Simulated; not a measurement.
# SnP: properties at the relaxed cell

Aim: for SnP, see whether it has a gap, which orbitals make up the states near it and how charge is shared and fit an equation of state.

Computed with an electronic-structure code (DFT r2SCAN, scalar-relativistic, plane waves, PAW, unless a step's input says otherwise).

1 further run of the same task is left out (set aside as unsound or not needed).

## Step 1: Starting point

Symmetry: Fm-3m, No. 225, cubic system. The conventional cell has a = 5.551 Å, b = 5.551 Å, c = 5.551 Å, α = 90.00°, β = 90.00°, γ = 90.00°. Around Sn (site symmetry m-3m) lie 6 P at 2.78 Å. Around P (site symmetry m-3m) lie 6 Sn at 2.78 Å.

Coordinates:

```cif
data_structure
_symmetry_space_group_name_H-M 'P 1'
_symmetry_Int_Tables_number 1
_cell_length_a 3.9249
_cell_length_b 3.9249
_cell_length_c 3.9249
_cell_angle_alpha 60.000
_cell_angle_beta 60.000
_cell_angle_gamma 60.000
_cell_volume 42.75
loop_
_atom_site_label
_atom_site_type_symbol
_atom_site_fract_x
_atom_site_fract_y
_atom_site_fract_z
_atom_site_occupancy
Sn1 Sn 0.50000 0.50000 0.50000 1
P1 P 0.00000 0.00000 0.00000 1
```

It goes back to an entry of the Materials Project, which need not be the stable form.

It is the result of an earlier relaxation at this level (volume 21.38 Å³/atom; gap on the mesh: none (metal)).

## Step 2: Electronic structure at the relaxed geometry

File input.yaml:

```yaml
crystal:
  lattice:
    - [0.0, 2.7753304429, 2.7753304429]
    - [2.7753304429, 0.0, 2.7753304429]
    - [2.7753304429, 2.7753304429, 0.0]
  atoms:
    - { symbol: Sn, position: [0.5, 0.5, 0.5] }
    - { symbol: P, position: [0.0, 0.0, 0.0] }
basis:
  ecutwfc: 500
kpoints:
  mp_grid: { grid: [14, 14, 14] }
  band_path:
    path:
      - [[0.0, 0.0, 0.0], [0.5, 0.0, 0.5], [0.625, 0.25, 0.625]]
      - [[0.375, 0.375, 0.75], [0.0, 0.0, 0.0], [0.5, 0.5, 0.5], [0.5, 0.25, 0.75], [0.5, 0.0, 0.5]]
    npoints: 14
hamiltonian:
  xc: r2scan
scf:
  occupations: { method: gaussian, width: 0.1 }
output:
  forces: true
  stress: true
  eigenvalues: true
  populations: true
  dos: { projected: true, de: 0.02, nscf_kmesh: { grid: [21, 21, 21] } }
  bader: true
```

What it wrote:

```text
Warning: RAYON_NUM_THREADS=1 ignored (pool sized by the plan → 1); use --threads N
Engine: dft, aarch64-unknown-linux-gnu
Pseudopotentials: kind: paw
Pseudopotential: Sn, paw, valence charge 14, recommended cutoff 500 eV (meta_gga), Sn.paw
Pseudopotential: P, paw, valence charge 5, recommended cutoff 500 eV (meta_gga), P.paw
Functional definition: r2SCAN
  parameter k0 = 0.174
  parameter k1 = 0.065
  parameter a1 = 4.9479
  exchange = r2scan_x(k0 = k0, k1 = k1, a1 = a1)
  correlation = r2scan_c
Crystal: 2 atoms, lattice volume = 42.754 Å³
Basis set: ecut = 500 eV, 1067 PW (Γ), exchange–correlation on 120×120×120 points (64 copies of the dense FFT grid, shifted against one another)
Bands: 14, of which v1, the nominal top of the filled ones, is band 10 counted from 1 (9 counted from 0)
Symmetry: 48 space group operations
Space group: Fm-3m (ITA 225), of the structure as read, at distance tolerance 3.5e-5 Å
k-points: 104 of 2744
Non-local potential: Sn, projectors of the file, l = 0: 2, l = 1: 2, l = 2: 2, l = 3: 2
Non-local potential: P, projectors of the file, l = 0: 2, l = 1: 2, l = 2: 2
PAW form: soft (Blöchl's): semilocal exchange-correlation on the pseudo side does not see the compensation charge
PAW frozen core: Sn, regenerated for the run's functional (the file was generated under x = pbe(κ = 0.804, μ = 0.2195149727645171), c = pbe(β = 0.06672455060314922))
PAW frozen core: P, regenerated for the run's functional (the file was generated under x = pbe(κ = 0.804, μ = 0.2195149727645171), c = pbe(β = 0.06672455060314922))
PAW one-centre angular grid: Sn, 590 points (default); XC on 249 of its mesh's 2787 points in the sphere
PAW one-centre angular grid: P, 302 points (default); XC on 160 Gauss nodes
Initial density: superposition of atomic densities (neutral atoms: chi_scale 0, normalization atom), corrected by the library's trained network
Initial wavefunctions: pseudopotential atomic-orbital guess
Functional: x = r2scan, c = r2scan; τ floored in thin density (d = 2e-4 eV/Å³)
SCF iter   1: F=—  HF=-6797.786699 eV  |F-HF|=—  |Δ(HF+E_count)|=         —  Δρ=5.29e-3  dr2=6.52e-3  dr2_τ=3.26e-3  ethr=1.77e-3  ⟨swp⟩=5.8  Hψ=8909  notcnv=0
preconditioner: auto → none  [insulator: Δε(μ)=0.134 eV  Ē_g=19.351 eV  σ=0.100 eV  W_gap=0.59  n_scr=14 (ndim 8)  ℏωp=24.8 eV  f_vac=0.000  D(μ)=0.35/eV (n_scr^D=0)  ε∞_Penn≈2.6]
SCF iter   2: F=—  HF=-6797.810067 eV  |F-HF|=—  |Δ(HF+E_count)|=   2.34e-2  Δρ=2.00e-3  dr2=1.47e-3  dr2_τ=4.81e-5  ethr=3.43e-5  ⟨swp⟩=2.1  Hψ=3722  notcnv=0  defer=37
SCF iter   3: F=—  HF=-6797.810087 eV  |F-HF|=—  |Δ(HF+E_count)|=   1.97e-5  Δρ=1.03e-3  dr2=2.43e-4  dr2_τ=9.77e-6  ethr=7.73e-6  ⟨swp⟩=2.6  Hψ=2029  notcnv=0  defer=37
SCF iter   4: F=—  HF=-6797.810139 eV  |F-HF|=—  |Δ(HF+E_count)|=   5.26e-5  Δρ=9.60e-5  dr2=2.92e-6  dr2_τ=2.73e-7  ethr=1.28e-6  ⟨swp⟩=1.9  Hψ=1625  notcnv=0  defer=37
SCF iter   5: F=—  HF=-6797.810137 eV  |F-HF|=—  |Δ(HF+E_count)|=   2.01e-6  Δρ=1.80e-5  dr2=2.12e-7  dr2_τ=1.24e-8  ethr=1.54e-8  ⟨swp⟩=2.0  Hψ=2414  notcnv=0  defer=37
SCF iter   6: F=-6797.810137 eV  HF=-6797.810137 eV  |F-HF|=3.60e-9  |Δ(HF+E_count)|=   4.96e-8  Δρ=3.88e-6  dr2=2.17e-9  dr2_τ=5.48e-10  ethr=5.26e-10  ⟨swp⟩=8.2  Hψ=7163  notcnv=0
SCF 1 converged in 6 iterations: F = -6797.810137 eV  dr2 = 2.17e-9
NSCF: frozen V_eff on 86 k-points
NSCF: frozen V_eff on 286 k-points
SCF converged after 6 iterations
Free energy (F): -6797.810137 eV
Harris-Foulkes:  -6797.810137 eV  (|F-HF|=3.60e-9)
Internal energy: -6797.808410 eV  (E = F + TS)
E sigma→0 (E₀):  -6797.809274 eV
Entropy (-TS):   -0.001727 eV (-0.863 meV/atom)
Fermi energy:    10.373501 eV
--- Per-component energies (eV) ---
  E_band       = -78.685352
  E_kinetic    = 256.094108
  E_local      = -945.792239  (includes V_loc(G=0)·N_el)
  E_nonlocal   = 0.784873
  E_hartree    = 571.483130
  E_xc         = -432.942153
  E_vxc        = -169.188584  (∫ρ·V_xc dr)
  E_paw        = -4735.886511  (= ΣΔE_a)
  E_vpaw       = -372.906156  (= ΣTr[D̂ρ^β])
  E_aug_tail   = 0.000000  (compensation charges beyond the density's cutoff)
  E_vtau       = 9.356641  (kinetic-family band-sum trace: ∫τ·v_τ [+ j·A + Jᵃ·Aᵃ] dr)
  E_ewald      = -1512.194097
  E_core_change = 0.644478  (= ΣΔE_core)
  E_smearing   = -0.001727  (= −TS)
  E_closure    = -0.000000  (closes the sum)
  Σ components = -6797.810137   (vs F -6797.810137, Δ=0.00e0)
--- Forces (eV/Å), atoms counted from 1 ---
  atom   1  Sn     0.00000000    -0.00000000     0.00000000
  atom   2  P     -0.00000000     0.00000000    -0.00000000
  max |Σ_I F_I| component: 7.98e-29 eV/Å
--- Stress (GPa, compression-positive) ---
       -0.002643       0.000000      -0.000000
       -0.000000      -0.002643       0.000000
        0.000000       0.000000      -0.002643
  P = ⅓ Tr σ = -0.0026 GPa (-0.026 kbar)
--- Band table (eV; the first three rows and the last of 104) ---
  k-point 0: bands = ["-12.0507", "-12.0507", "-12.0413", "-12.0413", "-12.0413", "-3.5405", "8.8233", "8.8470", "8.8470", "8.8470", "16.3925", "16.3925", "16.3925", "16.7016"]
  k-point 1: bands = ["-12.0513", "-12.0513", "-12.0410", "-12.0400", "-12.0400", "-3.4705", "7.6145", "8.8537", "8.8537", "9.9282", "15.8235", "15.9679", "15.9679", "16.6620"]
  k-point 2: bands = ["-12.0536", "-12.0536", "-12.0403", "-12.0357", "-12.0357", "-3.2616", "6.3323", "8.8784", "8.8784", "10.8093", "14.9666", "14.9666", "15.1070", "17.0289"]
  k-point 103: bands = ["-12.0985", "-12.0463", "-12.0350", "-12.0204", "-11.9943", "-0.0385", "3.0410", "4.6953", "5.2499", "10.7056", "13.4508", "15.6816", "17.0991", "19.7777"]
--- Löwdin populations: 2 sites ---
  site symbol       q [e]
     0     Sn     13.5821
     1      P      5.3356
  spilling = 0.004333 (of n_electrons = 19.000000)
--- Bader charges: 2 sites ---
  site symbol  charge [e]  shift [e]
     0     Sn      0.9237     0.0002
     1      P     -0.9237     0.0002
  estimated error of the sums over rays = 2.7e-4 e
```

It took 25 s on 1 thread of an Arm CPU, shared host; peak memory 0.47 GiB.

Site by site:

| atom | Löwdin electrons | Bader charge (e) | Bader volume (Å³) |
| --- | --- | --- | --- |
| Sn1 | 13.58 | +0.92 | 19.6 |
| P2 | 5.34 | -0.92 | 23.2 |

From bands.tsv, the levels nearest the Fermi level at the path's corners, in eV from the Fermi level:

```
point  band 7  band 8  band 9  band 10  band 11  band 12  band 13  band 14
    Γ   -1.55   -1.53   -1.53    -1.53     6.02     6.02     6.02     6.33
    X   -6.48   -5.38   -3.80    -3.80     2.75     8.28     8.28     9.49
    U   -7.58   -5.92   -3.13    -1.83     4.54     5.23     7.12     7.84
    K   -7.58   -5.92   -3.13    -1.83     4.54     5.23     7.12     7.84
    Γ   -1.55   -1.53   -1.53    -1.53     6.02     6.02     6.02     6.33
    L   -9.06   -1.06   -1.06     1.35     1.39     1.39     3.04    10.62
    W   -7.40   -5.41   -5.41     0.78     2.60     6.01     6.01     9.80
    X   -6.48   -5.38   -3.80    -3.80     2.75     8.28     8.28     9.49
```

Counts of states by energy window (eV from the Fermi level), total and by projection:

```
from  to  total  Sn 5s  Sn 5p  P 3s  P 3p
  -8  -7   0.78   0.39   0.04  0.08  0.26
  -7  -6   0.50   0.16   0.06  0.09  0.18
  -6  -5   0.59   0.10   0.17  0.05  0.26
  -5  -4   0.79   0.06   0.27  0.04  0.42
  -4  -3   1.14   0.05   0.36  0.04  0.68
  -3  -2   1.11   0.06   0.29  0.03  0.71
  -2  -1   1.10   0.08   0.20  0.03  0.76
  -1   0   0.52   0.11   0.15  0.02  0.21
   0   1   0.76   0.17   0.21  0.03  0.31
   1   2   0.51   0.05   0.28  0.06  0.09
   2   3   1.02   0.02   0.64  0.12  0.13
   3   4   1.19   0.05   0.47  0.07  0.23
   4   5   1.35   0.06   0.48  0.04  0.31
```

The solved bands begin to run out at 5.8 eV, so nothing above is shown.

A further 12 or so states lie below the table's range.

## Step 3: The cell scaled to 0.97 of its volume

File input.yaml:

```yaml
crystal:
  lattice:
    - [0.0, 2.7472948853, 2.7472948853]
    - [2.7472948853, 0.0, 2.7472948853]
    - [2.7472948853, 2.7472948853, 0.0]
  atoms:
    - { symbol: Sn, position: [0.5, 0.5, 0.5] }
    - { symbol: P, position: [0.0, 0.0, 0.0] }
basis:
  ecutwfc: 500
kpoints:
  mp_grid: { grid: [14, 14, 14] }
hamiltonian:
  xc: r2scan
scf:
  occupations: { method: gaussian, width: 0.1 }
output:
  forces: true
  stress: true
  eigenvalues: true
```

What it wrote (excerpt; [...] marks lines left out):

```text
Warning: RAYON_NUM_THREADS=1 ignored (pool sized by the plan → 1); use --threads N
[...]
[... 4 set-up lines as earlier in the session ...]
[...]
Crystal: 2 atoms, lattice volume = 41.471 Å³
Basis set: ecut = 500 eV, 1067 PW (Γ), exchange–correlation on 120×120×120 points (64 copies of the dense FFT grid, shifted against one another)
Bands: 14, of which v1, the nominal top of the filled ones, is band 10 counted from 1 (9 counted from 0)
[... 2 set-up lines as earlier in the session ...]
k-points: 104 of 2744
[...]
SCF iter   1: F=—  HF=-6797.772316 eV  |F-HF|=—  |Δ(HF+E_count)|=         —  Δρ=5.32e-3  dr2=6.24e-3  dr2_τ=3.96e-3  ethr=1.77e-3  ⟨swp⟩=5.8  Hψ=8903  notcnv=0
[...]
SCF iter   6: F=-6797.799671 eV  HF=-6797.799671 eV  |F-HF|=3.50e-9  |Δ(HF+E_count)|=   5.56e-8  Δρ=4.51e-6  dr2=3.75e-9  dr2_τ=7.11e-10  ethr=5.26e-10  ⟨swp⟩=8.2  Hψ=7213  notcnv=0
[...]
SCF converged after 6 iterations
Free energy (F): -6797.799671 eV
[...]
E sigma→0 (E₀):  -6797.798736 eV
Entropy (-TS):   -0.001871 eV (-0.936 meV/atom)
Fermi energy:    10.880943 eV
[...]
--- Forces (eV/Å), atoms counted from 1 ---
  atom   1  Sn     0.00000000    -0.00000000    -0.00000000
  atom   2  P     -0.00000000     0.00000000    -0.00000000
[...]
--- Stress (GPa, compression-positive) ---
        2.687584       0.000000       0.000000
        0.000000       2.687584      -0.000000
       -0.000000      -0.000000       2.687584
  P = ⅓ Tr σ = 2.6876 GPa (26.876 kbar)
--- Band table (eV; the first three rows and the last of 104) ---
  k-point 0: bands = ["-11.6011", "-11.6011", "-11.5895", "-11.5895", "-11.5895", "-3.3347", "9.2695", "9.2695", "9.2695", "9.5626", "16.8306", "16.8306", "16.8306", "17.3456"]
[...]
```

Wall time 6.5 s (1 thread of an Arm CPU, shared host); peak memory 0.46 GiB.

## Step 4: Point at V/V0 = 1.03

Edit input.yaml of step 3 so:

```diff
@@ -2,5 +2,5 @@
   lattice:
-    - [0.0, 2.7472948853, 2.7472948853]
-    - [2.7472948853, 0.0, 2.7472948853]
-    - [2.7472948853, 2.7472948853, 0.0]
+    - [0.0, 2.8028107493, 2.8028107493]
+    - [2.8028107493, 0.0, 2.8028107493]
+    - [2.8028107493, 2.8028107493, 0.0]
   atoms:
```

What it wrote (excerpt; [...] marks lines left out):

```text
Warning: RAYON_NUM_THREADS=1 ignored (pool sized by the plan → 1); use --threads N
[...]
[... 4 set-up lines as earlier in the session ...]
[...]
Crystal: 2 atoms, lattice volume = 44.036 Å³
Basis set: ecut = 500 eV, 1139 PW (Γ), exchange–correlation on 120×120×120 points (64 copies of the dense FFT grid, shifted against one another)
Bands: 14, of which v1, the nominal top of the filled ones, is band 10 counted from 1 (9 counted from 0)
[... 2 set-up lines as earlier in the session ...]
k-points: 104 of 2744
[...]
SCF iter   1: F=—  HF=-6797.780718 eV  |F-HF|=—  |Δ(HF+E_count)|=         —  Δρ=5.27e-3  dr2=6.84e-3  dr2_τ=2.71e-3  ethr=1.77e-3  ⟨swp⟩=5.7  Hψ=8847  notcnv=0
[...]
SCF iter   6: F=-6797.800715 eV  HF=-6797.800715 eV  |F-HF|=2.94e-9  |Δ(HF+E_count)|=   4.27e-8  Δρ=3.53e-6  dr2=2.17e-9  dr2_τ=4.42e-10  ethr=5.26e-10  ⟨swp⟩=8.2  Hψ=7610  notcnv=0
[...]
SCF converged after 6 iterations
Free energy (F): -6797.800715 eV
[...]
E sigma→0 (E₀):  -6797.799818 eV
Entropy (-TS):   -0.001794 eV (-0.897 meV/atom)
Fermi energy:    9.898381 eV
[...]
--- Forces (eV/Å), atoms counted from 1 ---
  atom   1  Sn     0.00000000    -0.00000000    -0.00000000
  atom   2  P     -0.00000000     0.00000000    -0.00000000
[...]
--- Stress (GPa, compression-positive) ---
       -2.284437      -0.000000      -0.000000
       -0.000000      -2.284437      -0.000000
       -0.000000       0.000000      -2.284437
  P = ⅓ Tr σ = -2.2844 GPa (-22.844 kbar)
--- Band table (eV; the first three rows and the last of 104) ---
  k-point 0: bands = ["-12.4776", "-12.4776", "-12.4701", "-12.4701", "-12.4701", "-3.7358", "8.1281", "8.4486", "8.4486", "8.4486", "15.9788", "15.9788", "15.9788", "16.0921"]
[...]
```

It took 6.6 s on 1 thread of an Arm CPU, shared host; peak memory 0.46 GiB.

## Step 5: Volume × 0.94

Edit input.yaml of step 4 so:

```diff
@@ -2,5 +2,5 @@
   lattice:
-    - [0.0, 2.8028107493, 2.8028107493]
-    - [2.8028107493, 0.0, 2.8028107493]
-    - [2.8028107493, 2.8028107493, 0.0]
+    - [0.0, 2.7186751489, 2.7186751489]
+    - [2.7186751489, 0.0, 2.7186751489]
+    - [2.7186751489, 2.7186751489, 0.0]
   atoms:
```

What it wrote (excerpt; [...] marks lines left out):

```text
Warning: RAYON_NUM_THREADS=1 ignored (pool sized by the plan → 1); use --threads N
[...]
[... 4 set-up lines as earlier in the session ...]
[...]
Crystal: 2 atoms, lattice volume = 40.189 Å³
Basis set: ecut = 500 eV, 965 PW (Γ), exchange–correlation on 120×120×120 points (64 copies of the dense FFT grid, shifted against one another)
Bands: 14, of which v1, the nominal top of the filled ones, is band 10 counted from 1 (9 counted from 0)
[... 1 set-up line as earlier in the session ...]
Space group: Fm-3m (ITA 225), of the structure as read, at distance tolerance 3.4e-5 Å
k-points: 104 of 2744
[...]
SCF iter   1: F=—  HF=-6797.734164 eV  |F-HF|=—  |Δ(HF+E_count)|=         —  Δρ=5.36e-3  dr2=6.03e-3  dr2_τ=4.84e-3  ethr=1.77e-3  ⟨swp⟩=5.9  Hψ=8970  notcnv=0
[...]
SCF iter   6: F=-6797.765805 eV  HF=-6797.765805 eV  |F-HF|=2.28e-9  |Δ(HF+E_count)|=   7.01e-8  Δρ=5.46e-6  dr2=7.64e-9  dr2_τ=8.66e-10  ethr=5.26e-10  ⟨swp⟩=8.3  Hψ=7378  notcnv=0
[...]
SCF converged after 6 iterations
Free energy (F): -6797.765805 eV
[...]
E sigma→0 (E₀):  -6797.764849 eV
Entropy (-TS):   -0.001910 eV (-0.955 meV/atom)
Fermi energy:    11.419329 eV
[...]
--- Forces (eV/Å), atoms counted from 1 ---
  atom   1  Sn     0.00000000    -0.00000000     0.00000000
  atom   2  P     -0.00000000    -0.00000000    -0.00000000
[...]
--- Stress (GPa, compression-positive) ---
        5.871154      -0.000000      -0.000000
        0.000000       5.871154      -0.000000
       -0.000000       0.000000       5.871154
  P = ⅓ Tr σ = 5.8712 GPa (58.712 kbar)
--- Band table (eV; the first three rows and the last of 104) ---
  k-point 0: bands = ["-11.1271", "-11.1271", "-11.1131", "-11.1131", "-11.1131", "-3.1171", "9.7183", "9.7183", "9.7183", "10.3504", "17.2952", "17.2952", "17.2952", "18.0273"]
[...]
```

Run time: 6.4 s. Hardware: 1 thread of an Arm CPU, shared host; peak memory 0.46 GiB.

## Step 6: The cell scaled to 1.06 of its volume

Edit input.yaml of step 5 so:

```diff
@@ -2,5 +2,5 @@
   lattice:
-    - [0.0, 2.7186751489, 2.7186751489]
-    - [2.7186751489, 0.0, 2.7186751489]
-    - [2.7186751489, 2.7186751489, 0.0]
+    - [0.0, 2.829762506, 2.829762506]
+    - [2.829762506, 0.0, 2.829762506]
+    - [2.829762506, 2.829762506, 0.0]
   atoms:
```

What it wrote (excerpt; [...] marks lines left out):

```text
Warning: RAYON_NUM_THREADS=1 ignored (pool sized by the plan → 1); use --threads N
[...]
[... 4 set-up lines as earlier in the session ...]
[...]
Crystal: 2 atoms, lattice volume = 45.319 Å³
Basis set: ecut = 500 eV, 1139 PW (Γ), exchange–correlation on 120×120×120 points (64 copies of the dense FFT grid, shifted against one another)
Bands: 14, of which v1, the nominal top of the filled ones, is band 10 counted from 1 (9 counted from 0)
[... 1 set-up line as earlier in the session ...]
Space group: Fm-3m (ITA 225), of the structure as read, at distance tolerance 3.6e-5 Å
k-points: 104 of 2744
[...]
SCF iter   1: F=—  HF=-6797.757671 eV  |F-HF|=—  |Δ(HF+E_count)|=         —  Δρ=5.12e-3  dr2=6.85e-3  dr2_τ=2.29e-3  ethr=1.77e-3  ⟨swp⟩=5.7  Hψ=8813  notcnv=0
[...]
SCF iter   6: F=-6797.774593 eV  HF=-6797.774593 eV  |F-HF|=1.88e-9  |Δ(HF+E_count)|=   7.73e-9  Δρ=3.50e-6  dr2=3.17e-9  dr2_τ=4.03e-10  ethr=5.26e-10  ⟨swp⟩=8.1  Hψ=7322  notcnv=0
[...]
SCF converged after 6 iterations
Free energy (F): -6797.774593 eV
[...]
E sigma→0 (E₀):  -6797.773580 eV
Entropy (-TS):   -0.002026 eV (-1.013 meV/atom)
Fermi energy:    9.445012 eV
[...]
--- Forces (eV/Å), atoms counted from 1 ---
  atom   1  Sn     0.00000000    -0.00000000    -0.00000000
  atom   2  P     -0.00000000     0.00000000     0.00000000
[...]
--- Stress (GPa, compression-positive) ---
       -4.182249       0.000000       0.000000
       -0.000000      -4.182249      -0.000000
       -0.000000      -0.000000      -4.182249
  P = ⅓ Tr σ = -4.1822 GPa (-41.822 kbar)
--- Band table (eV; the first three rows and the last of 104) ---
  k-point 0: bands = ["-12.8836", "-12.8836", "-12.8778", "-12.8778", "-12.8778", "-3.9210", "7.4739", "8.0728", "8.0728", "8.0728", "15.5144", "15.5144", "15.5144", "15.5875"]
[...]
```

Wall time 6.7 s (1 thread of an Arm CPU, shared host); peak memory 0.47 GiB.

## Step 7: Fit of the equation of state

```
volume (Å³/atom)  energy above the lowest point (meV/atom)  pressure (GPa)  gap on the mesh (eV)
          20.094                                      22.2            5.87                  0.00
          20.736                                       5.3            2.69                  0.00
          21.377                                       0.0            0.00                  0.00
          22.018                                       4.7           -2.28                  0.00
          22.659                                      17.8           -4.18                  0.00
```

## Step 8: Outcome

| quantity | value |
| --- | --- |
| gap | none (metal) |
| states at the Fermi level | 0.63 per eV per cell |
| Bader charges | Sn +0.92, P -0.92 e |
| equilibrium volume of the fit | 21.38 Å³/atom |
| bulk modulus | 83 GPa |
| its pressure derivative | 4.5 |

**Reading.** Bands cross the Fermi level: a metal at this level of theory. Of the projected weight within 0.25 eV of the Fermi level, the largest part is P 3p (41 %) and Sn 5p (31 %). Bader charges reach 0.9 e, so charge transfer in this metal is moderate. The fit puts the minimum at 21.38 Å³/atom with B = 83 GPa and B' = 4.5.
